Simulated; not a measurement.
# Sn4HS8I: reference runs

Aim: a first look at Sn4HS8I with PBE, on the cell as given.

All numbers are computed with an electronic-structure code; they aren't measurements. Logs are shortened: lines on timing, memory, paths and dates and some standing lists are left out, and cuts for length are marked.

## (1) The cell of the first run

The cell holds a slab with vacuum, 14 atoms: a = 7.197 Å, b = 7.197 Å, c = 21.245 Å, α = 90.00°, β = 90.00°, γ = 120.00°.

## (2) Single point, PBE

Input file input.yaml:

```yaml
crystal:
  lattice:
    - [7.1966006838, 0.0, 0.0]
    - [-3.598300342, 6.232439013, 0.0]
    - [0.0, 0.0, 21.2451332]
  atoms:
    - { symbol: S, position: [0.1666666667, 0.3333333333, 0.3765568295] }
    - { symbol: S, position: [0.1666666666, 0.8333333333, 0.3765568295] }
    - { symbol: S, position: [0.6666666667, 0.3333333333, 0.3765568295] }
    - { symbol: S, position: [0.6666666667, 0.8333333333, 0.3765568295] }
    - { symbol: Sn, position: [0.0, 0.0, 0.4448014758] }
    - { symbol: Sn, position: [0.0, 0.5, 0.4448014758] }
    - { symbol: Sn, position: [0.5, 0.0, 0.4448014758] }
    - { symbol: Sn, position: [0.5, 0.5, 0.4448014758] }
    - { symbol: S, position: [0.3333333334, 0.1666666667, 0.513046122] }
    - { symbol: S, position: [0.3333333334, 0.6666666667, 0.513046122] }
    - { symbol: S, position: [0.8333333334, 0.1666666667, 0.513046122] }
    - { symbol: S, position: [0.8333333333, 0.6666666667, 0.513046122] }
    - { symbol: I, position: [0.5833333333, 0.6666666667, 0.6137750739] }
    - { symbol: H, position: [0.3194687316, 0.5892364531, 0.630032915] }
hamiltonian:
  xc: pbe
  pseudopotentials: { kind: paw }
kpoints:
  mp_grid: { grid: [5, 5, 1] }
scf:
  occupations: { method: fermi_dirac, width: 0.05 }
output:
  forces: true
  eigenvalues: true
efield:
  axis: 3
  dipole_correction: true
  ramp_width: 0.04
```

Potentials or basis: built-in PAW.

Command:

```sh
$ dft run input.yaml --threads 4 --pin off --max-ram 11264MiB --backend cpu --events-out ev --progress --plain --runs-dir out
```

What it wrote:

```text
Warning: RAYON_NUM_THREADS=4 ignored (pool sized by the plan → 4); use --threads N
Engine: dft, aarch64-unknown-linux-gnu
Pseudopotentials: kind: paw
Pseudopotential: S, paw, valence charge 6, recommended cutoff 420 eV (normal), S.paw
Pseudopotential: Sn, paw, valence charge 14, recommended cutoff 420 eV (normal), Sn.paw
Pseudopotential: I, paw, valence charge 17, recommended cutoff 420 eV (normal), I.paw
Pseudopotential: H, paw, valence charge 1, recommended cutoff 420 eV (normal), H.paw
Functional definition: PBE
  parameter kappa = 0.804
  parameter beta = 0.06672455060314922
  exchange = pbe_x(kappa = kappa, mu = beta*pi^2/3)
  correlation = pbe_c(beta = beta)
Crystal: 14 atoms, lattice volume = 952.895 Å³
Basis set: ecut = 420 eV, 18515 PW (Γ), exchange–correlation on 100×100×288 points (8 copies of the dense FFT grid, shifted against one another)
Bands: 75, of which v1, the nominal top of the filled ones, is band 61 counted from 1 (60 counted from 0)
Symmetry: 1 space group operations
Space group: P1 (ITA 1), of the structure as read, at distance tolerance 9.8e-5 Å
k-points: 13 of 25 (time reversal used)
Non-local potential: S, projectors of the file, l = 0: 2, l = 1: 2, l = 2: 2
Non-local potential: Sn, projectors of the file, l = 0: 2, l = 1: 2, l = 2: 2, l = 3: 2
Non-local potential: I, projectors of the file, l = 0: 2, l = 1: 2, l = 2: 2, l = 3: 2
Non-local potential: H, projectors of the file, l = 0: 2, l = 1: 1
PAW form: soft (Blöchl's): semilocal exchange-correlation on the pseudo side does not see the compensation charge
PAW one-centre angular grid: S, 110 points (default); XC on 64 Gauss nodes
PAW one-centre angular grid: Sn, 590 points (default); XC on 64 Gauss nodes
PAW one-centre angular grid: I, 590 points (default); XC on 64 Gauss nodes
PAW one-centre angular grid: H, 110 points (default); XC on 64 Gauss nodes
Initial density: superposition of atomic densities (neutral atoms: chi_scale 0, normalization atom), corrected by the library's trained network
Initial wavefunctions: pseudopotential atomic-orbital guess
Functional: x = pbe(κ = 0.804, μ = 0.2195149727645171), c = pbe(β = 0.06672455060314922)
SCF iter   1: F=—  HF=-38844.817304 eV  |F-HF|=—  |Δ(HF+E_count)|=         —  Δρ=1.65e-3  dr2=4.27e-2  ethr=1.77e-3  p=0.096 e·Å  D=1.82e-2 V/Å  ΔV_dip=-0.39 eV  dr2_dipole=8.75e-4  V_vac-E_F(+/−)=4.94/5.33 eV  ⟨swp⟩=9.7  Hψ=4942  notcnv=0  defer=26
efield: sawtooth ramp at fractional position 0.9833 (placed from the atoms, in the widest stretch of the axis that holds none; the zero of the levels goes with the place), width 0.0400; the density the first Hamiltonian is built on has a dipole p = 0.096 e·Å; the dipole correction subtracts the counter field D = 1.82e-2 V/Å, which shifts the + side's vacuum level by -0.39 eV against the − side's; the planar-averaged density in the ramp window peaks in size at 2.1e-5 e/Å³
preconditioner: auto → Resta (q_TF=auto, 1.937 Å⁻¹)  ε∞=2.1  [insulator: Δε(μ)=0.763 eV  Ē_g=9.650 eV  σ=0.050 eV  W_gap=1.00  n_scr=108 (ndim 8)  ℏωp=10.2 eV  f_vac=0.654  D(μ)=0.00/eV (n_scr^D=0)  ε∞_Penn≈2.1  vacuum switching on, ρ_ref=6.8e-3 e/Å³]
SCF iter   2: F=—  HF=-38844.804433 eV  |F-HF|=—  |Δ(HF+E_count)|=   1.29e-2  Δρ=8.06e-4  dr2=1.14e-2  ethr=3.50e-5  p=0.118 e·Å  D=2.23e-2 V/Å  ΔV_dip=-0.47 eV  dr2_dipole=1.69e-3  V_vac-E_F(+/−)=4.95/5.42 eV  ⟨swp⟩=2.2  Hψ=1756  notcnv=0  defer=94
SCF iter   3: F=—  HF=-38844.806344 eV  |F-HF|=—  |Δ(HF+E_count)|=   1.91e-3  Δρ=5.06e-4  dr2=1.12e-2  ethr=9.32e-6  p=0.083 e·Å  D=1.58e-2 V/Å  ΔV_dip=-0.33 eV  dr2_dipole=2.74e-3  V_vac-E_F(+/−)=5.03/5.37 eV  ⟨swp⟩=2.2  Hψ=1294  notcnv=0  defer=94
SCF iter   4: F=—  HF=-38844.805955 eV  |F-HF|=—  |Δ(HF+E_count)|=   3.88e-4  Δρ=1.99e-4  dr2=8.82e-4  ethr=9.18e-6  p=0.104 e·Å  D=1.98e-2 V/Å  ΔV_dip=-0.42 eV  dr2_dipole=1.71e-4  V_vac-E_F(+/−)=5.01/5.43 eV  ⟨swp⟩=2.0  Hψ=1093  notcnv=0  defer=94
SCF iter   5: F=—  HF=-38844.806324 eV  |F-HF|=—  |Δ(HF+E_count)|=   3.69e-4  Δρ=7.53e-5  dr2=4.70e-5  ethr=7.23e-7  p=0.099 e·Å  D=1.89e-2 V/Å  ΔV_dip=-0.40 eV  dr2_dipole=6.55e-9  V_vac-E_F(+/−)=5.03/5.43 eV  ⟨swp⟩=2.2  Hψ=1177  notcnv=0  defer=94
SCF iter   6: F=—  HF=-38844.806581 eV  |F-HF|=—  |Δ(HF+E_count)|=   2.57e-4  Δρ=2.72e-5  dr2=9.48e-6  ethr=3.85e-8  p=0.100 e·Å  D=1.89e-2 V/Å  ΔV_dip=-0.40 eV  dr2_dipole=1.08e-7  V_vac-E_F(+/−)=5.04/5.44 eV  ⟨swp⟩=2.8  Hψ=2096  notcnv=0  defer=94
SCF iter   7: F=—  HF=-38844.806583 eV  |F-HF|=—  |Δ(HF+E_count)|=   1.51e-6  Δρ=7.65e-6  dr2=5.68e-7  ethr=7.77e-9  p=0.100 e·Å  D=1.89e-2 V/Å  ΔV_dip=-0.40 eV  dr2_dipole=3.74e-9  V_vac-E_F(+/−)=5.04/5.44 eV  ⟨swp⟩=2.0  Hψ=1187  notcnv=0  defer=94
SCF iter   8: F=-38844.806583 eV  HF=-38844.806583 eV  |F-HF|=1.22e-7  |Δ(HF+E_count)|=   3.20e-7  Δρ=2.67e-6  dr2=9.09e-8  ethr=8.20e-11  p=0.100 e·Å  D=1.89e-2 V/Å  ΔV_dip=-0.40 eV  dr2_dipole=4.09e-11  V_vac-E_F(+/−)=5.04/5.44 eV  ⟨swp⟩=19.7  Hψ=6458  notcnv=0
SCF 1 converged in 8 iterations: F = -38844.806583 eV  dr2 = 9.09e-8
SCF converged after 8 iterations
Free energy (F): -38844.806583 eV
Harris-Foulkes:  -38844.806583 eV  (|F-HF|=1.22e-7)
Internal energy: -38844.806488 eV  (E = F + TS)
E sigma→0 (E₀):  -38844.806535 eV
Entropy (-TS):   -0.000095 eV (-0.007 meV/atom)
Fermi energy:    -1.021274 eV
Dipole field:    D = 0.018929 V/Å  (p = 0.099680 e·Å, saw-weighted, corrected)
Work function:   Φ+ = 5.0376 eV   Φ− = 5.4398 eV
Levels:          The Fermi level and band energies are counted from a zero that moves with the ramp; work functions are not
--- Per-component energies (eV) ---
  E_band       = -1903.664984
  E_kinetic    = 1818.504449
  E_local      = -65742.242897  (includes V_loc(G=0)·N_el)
  E_nonlocal   = 19.275280
  E_hartree    = 32568.655330
  E_xc         = -2440.941528
  E_vxc        = -1221.883074  (∫ρ·V_xc dr)
  E_paw        = -26189.814449  (= ΣΔE_a)
  E_vpaw       = -1916.273938  (= ΣTr[D̂ρ^β])
  E_aug_tail   = -0.001076  (compensation charges beyond the density's cutoff)
  E_efield     = 0.000943  (sawtooth field / dipole correction)
  E_vefield    = 1.642011  (∫n·V_field dr)
  E_ewald      = 21121.757460
  E_smearing   = -0.000095  (= −TS)
  E_closure    = 0.000000  (closes the sum)
  Σ components = -38844.806583   (vs F -38844.806583, Δ=0.00e0)
--- Forces (eV/Å), atoms counted from 1 ---
  atom   1  S      0.12405617    -0.06620160    -0.76737558
  atom   2  S     -0.07694019     0.25693098    -0.93805795
  atom   3  S     -0.05393987     0.03872762    -0.66731017
  atom   4  S      0.01495639     0.00354107    -0.67360351
  atom   5  Sn     0.08015337     0.14829237    -0.26888577
  atom   6  Sn     0.22972114     0.04024608    -0.26663330
  atom   7  Sn    -0.07832390     0.01676875    -0.17975641
  atom   8  Sn    -0.10878044    -0.18349245    -0.38020550
  atom   9  S      0.01383267    -0.10529995     0.85048500
  atom  10  S     -1.23619514    -0.09247099    -0.47951417
  atom  11  S     -0.02434734    -0.05825942     0.78877158
  atom  12  S      0.79828775     0.09681945     0.17968535
  atom  13  I     -0.75039538    -0.51888541     2.47455649
  atom  14  H      1.06793705     0.42330578     0.32788941
  max |Σ_I F_I| component: 4.55e-5 eV/Å
--- Band table (eV; the first three rows and the last of 13) ---
  k-point 0: bands = ["-46.4654", "-46.3921", "-46.3535", "-46.1118", "-46.1114", "-23.2539", "-23.2316", "-23.2203", "-23.1437", "-23.1397", "-23.1186", "-23.1177", "-23.1014", "-23.0999", "-23.0883", "-23.0756", "-23.0703", "-23.0395", "-23.0363", "-23.0288", "-22.9743", "-22.9616", "-22.8908", "-22.8863", "-22.8756", "-16.2915", "-14.8279", "-14.3205", "-14.2067", "-14.1237", "-13.8223", "-13.6012", "-13.5023", "-13.3662", "-9.3112", "-9.2806", "-9.2414", "-7.4324", "-7.2010", "-7.0946", "-7.0052", "-6.4207", "-4.9724", "-4.8040", "-4.7837", "-4.7125", "-4.5323", "-4.3018", "-3.8625", "-3.4488", "-3.1488", "-2.9785", "-2.9519", "-2.9089", "-2.7077", "-2.6950", "-2.6732", "-2.5368", "-2.4677", "-2.4369", "-1.9028", "-0.6713", "-0.6264", "-0.2748", "0.5058", "1.5310", "1.7000", "2.4874", "2.5221", "2.5692", "3.1973", "3.2027", "3.4300", "3.6881", "3.8695"]
  k-point 1: bands = ["-46.4654", "-46.3921", "-46.3535", "-46.1118", "-46.1114", "-23.2433", "-23.2210", "-23.2145", "-23.1519", "-23.1378", "-23.1222", "-23.1126", "-23.0992", "-23.0972", "-23.0868", "-23.0768", "-23.0681", "-23.0465", "-23.0441", "-23.0292", "-22.9795", "-22.9665", "-22.8938", "-22.8878", "-22.8774", "-16.1794", "-14.9025", "-14.4008", "-14.3506", "-14.1972", "-13.8313", "-13.5623", "-13.4343", "-13.3187", "-9.2430", "-9.2006", "-8.9242", "-7.4288", "-7.1304", "-6.9395", "-6.7573", "-6.3729", "-5.2585", "-5.1455", "-4.8396", "-4.6699", "-4.6200", "-4.3982", "-3.9839", "-3.6519", "-3.4453", "-3.2531", "-3.1258", "-2.9906", "-2.9670", "-2.9038", "-2.7896", "-2.6735", "-2.4530", "-2.3920", "-1.7970", "-0.4060", "-0.2262", "0.0837", "0.8270", "1.6643", "2.1262", "2.6430", "2.9954", "3.0400", "3.1309", "3.4685", "3.6137", "3.7894", "3.9240"]
  k-point 2: bands = ["-46.4654", "-46.3921", "-46.3535", "-46.1118", "-46.1114", "-23.2177", "-23.2044", "-23.1970", "-23.1746", "-23.1471", "-23.1216", "-23.0994", "-23.0948", "-23.0895", "-23.0885", "-23.0743", "-23.0637", "-23.0623", "-23.0612", "-23.0294", "-22.9889", "-22.9755", "-22.8985", "-22.8908", "-22.8796", "-15.8657", "-15.3096", "-14.5016", "-14.4071", "-14.2608", "-13.7731", "-13.5134", "-13.3825", "-13.3482", "-9.1114", "-9.0763", "-8.1479", "-7.5587", "-7.0357", "-6.6635", "-6.3259", "-6.1270", "-5.7045", "-5.5129", "-5.1633", "-4.8011", "-4.7901", "-4.5957", "-4.3299", "-4.0342", "-3.8228", "-3.7770", "-3.4877", "-3.3232", "-3.1895", "-2.8874", "-2.7338", "-2.5925", "-2.4477", "-2.3996", "-1.6897", "0.1093", "0.4466", "0.6398", "0.8138", "1.6089", "2.6648", "2.8786", "3.4966", "3.6333", "3.7655", "3.9245", "3.9884", "4.0350", "4.1242"]
  k-point 12: bands = ["-46.4654", "-46.3921", "-46.3535", "-46.1118", "-46.1114", "-23.2268", "-23.2169", "-23.1906", "-23.1609", "-23.1373", "-23.1365", "-23.1050", "-23.1003", "-23.0904", "-23.0775", "-23.0750", "-23.0697", "-23.0545", "-23.0478", "-23.0432", "-22.9863", "-22.9729", "-22.8950", "-22.8928", "-22.8790", "-15.9493", "-15.0601", "-14.7881", "-14.5216", "-13.9239", "-13.8069", "-13.5051", "-13.4585", "-13.2943", "-9.3717", "-8.6830", "-8.5879", "-7.5976", "-6.8385", "-6.6466", "-6.4634", "-6.1664", "-5.8986", "-5.1395", "-5.0662", "-5.0043", "-4.7660", "-4.4379", "-4.3338", "-4.3190", "-3.6746", "-3.4730", "-3.2294", "-3.0924", "-3.0427", "-2.8963", "-2.8381", "-2.7596", "-2.6886", "-2.3776", "-1.5350", "0.1361", "0.2087", "0.3619", "0.9269", "1.8723", "2.7485", "3.0807", "3.1484", "3.2311", "3.5536", "3.7078", "3.8198", "3.9392", "4.0094"]
```

Run time: 30 s. Hardware: 4 threads of Arm Neoverse V1, shared host; peak memory 2.2 GiB.

What came out:

- Free energy: -38844.8066 eV
- Largest force: 2.637 eV/Å
- Band gap on the k mesh: 0.76 eV, indirect (least direct gap 1.23 eV)
- Work function of the upper face: 5.04 eV
- Work function of the lower face: 5.44 eV
- Dipole across the slab: 0.100 e·Å

Forces on the atoms (eV/Å):
```
S    0.124 -0.066 -0.767
S   -0.077  0.257 -0.938
S   -0.054  0.039 -0.667
S    0.015  0.004 -0.674
Sn   0.080  0.148 -0.269
Sn   0.230  0.040 -0.267
Sn  -0.078  0.017 -0.180
Sn  -0.109 -0.183 -0.380
S    0.014 -0.105  0.850
S   -1.236 -0.092 -0.480
S   -0.024 -0.058  0.789
S    0.798  0.097  0.180
I   -0.750 -0.519  2.475
H    1.068  0.423  0.328
```

Caveat: odd divisions of the mesh miss points on the zone boundary, where band edges often lie, so the gap on the mesh can be too wide; spin-orbit coupling is left out, which moves the levels of the heavy elements.
